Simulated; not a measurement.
Here is a calculation.

File input.yaml:

```yaml
crystal:
  lattice:
    - [0.0, 2.179, 2.179]
    - [2.179, 0.0, 2.179]
    - [2.179, 2.179, 0.0]
  atoms:
    - { symbol: Si, position: [0.0, 0.0, 0.0] }
    - { symbol: C, position: [0.75, 0.75, 0.75] }
hamiltonian:
  xc: blyp
  pseudopotentials: { kind: paw }
kpoints:
  mp_grid: { grid: [10, 10, 10] }
  band_path:
    path:
      - [[0.0, 0.0, 0.0], [0.5, 0.0, 0.5], [0.5, 0.25, 0.75], [0.375, 0.375, 0.75], [0.0, 0.0, 0.0], [0.5, 0.5, 0.5], [0.625, 0.25, 0.625], [0.5, 0.25, 0.75], [0.5, 0.5, 0.5], [0.375, 0.375, 0.75]]
      - [[0.625, 0.25, 0.625], [0.5, 0.0, 0.5]]
    npoints: 14
scf:
  occupations: { method: fermi_dirac, width: 0.05 }
  n_extra_bands: 6
output:
  forces: true
  stress: true
  eigenvalues: true
  fatbands: false
  write_density: true
  write_potential: true
  elf: true
  volumetric_format: npy
```

Potentials or basis: built-in PAW.

Launch:

```bash
$ dft run input.yaml --threads 2 --pin off --max-ram 5632MiB --backend cpu --events-out ev --progress --plain --runs-dir out
```

Predict the pressure.

7.8 GPa.

Estimate the band gap along the path.

1.70 eV, indirect (least direct gap 4.82 eV).

Predict the band gap on the k mesh.

1.70 eV, indirect (least direct gap 4.82 eV).

Levels at the corners of the path, in eV from the valence-band top:
| point | band 1 | band 2 | band 3 | band 4 | band 5 | band 6 | band 7 | band 8 |
| --- | --- | --- | --- | --- | --- | --- | --- | --- |
| Γ | -15.26 | 0.00 | 0.00 | 0.00 | 6.40 | 7.40 | 7.40 | 7.40 |
| X | -10.30 | -7.71 | -3.12 | -3.12 | 1.70 | 4.54 | 14.05 | 14.05 |
| W | -10.09 | -6.98 | -4.84 | -4.52 | 5.43 | 9.45 | 9.58 | 10.01 |
| K | -10.32 | -7.20 | -5.37 | -2.54 | 3.39 | 7.91 | 11.92 | 12.52 |
| Γ | -15.26 | 0.00 | 0.00 | 0.00 | 6.40 | 7.40 | 7.40 | 7.40 |
| L | -11.75 | -8.37 | -1.04 | -1.04 | 5.55 | 7.40 | 7.40 | 10.34 |
| U | -10.32 | -7.20 | -5.37 | -2.54 | 3.39 | 7.91 | 11.92 | 12.52 |
| W | -10.09 | -6.98 | -4.84 | -4.52 | 5.43 | 9.45 | 9.58 | 10.01 |
| L | -11.75 | -8.37 | -1.04 | -1.04 | 5.55 | 7.40 | 7.40 | 10.34 |
| K | -10.32 | -7.20 | -5.37 | -2.54 | 3.39 | 7.91 | 11.92 | 12.52 |
| U | -10.32 | -7.20 | -5.37 | -2.54 | 3.39 | 7.91 | 11.92 | 12.52 |
| X | -10.30 | -7.71 | -3.12 | -3.12 | 1.70 | 4.54 | 14.05 | 14.05 |

Caveat: the pressure holds a Pulay correction of +0.4 GPa for the finite cutoff; the PAW data sets come from PBE, with cores solved anew for the run's functional, which leaves a small shift of forces and pressure.

**The experiment to reproduce.**

From “Insight into the structural, elastic and electronic properties of a new orthorhombic 6O-SiC polytype”, 2020, pmc:7200658, for a bulk crystal of SiC: band gap 2.4 eV (indirect).

Measured gap of SiC: 2.4 eV (indirect; quoted in “Insight into the structural, elastic and electronic properties of a new orthorhombic 6O-SiC polytype”, 2020, pmc:7200658). This calculation gives 1.70 eV (-0.70 eV). The value is that of BLYP, without temperature or zero-point motion. Semilocal functionals fall short of measured gaps as a rule.

Timing: the BLYP band structure behind this (2 atoms in its input) took 2.3 s (wall time) on 2 threads of Intel Xeon at 2.7 GHz, with a peak memory of 0.31 GiB. The host was shared with other jobs. The program was a development build.
